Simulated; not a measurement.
**NbRu: the effect of functional**

The system is NbRu.

```
Ru Nb
1.0
     2.97987    0.00000    0.00000
     0.00000    2.97987    0.00000
     0.00000    0.00000    3.35731
Ru Nb
1 1
Direct
  0.50000 0.50000 0.50000
  0.00000 0.00000 0.00000
```

The cell isn't the ideal one: volume scaled by 0.98.

Alike in all runs:

```yaml
Program: an electronic-structure code
Task: single point
Potentials_or_basis: all-electron LAPW, scalar-relativistic
Basis_error_allowed: 0.001 eV/atom
k_mesh: 9 × 9 × 8
Occupations: fermi-dirac, width 0.05 eV
Spin: no spin polarisation
```

```csv
functional,cutoff,pressure (GPa)
LDA,259 eV (chosen from the basis error),5.2
PBEsol,260 eV (chosen from the basis error),?
r2SCAN,260 eV (chosen from the basis error),15.9
```

**Question.** What does the run with functional PBEsol give?

**Answer.** Pressure 10.4 GPa.

Wall-clock times with 2 atoms in the input: PBEsol single point, 28 s; LDA single point, 29 s; r2SCAN single point, 39 s. They ran on one thread of Arm Neoverse V1. This isn't a like-for-like benchmark. The hosts were shared, so the times are rough. The program was a development build.
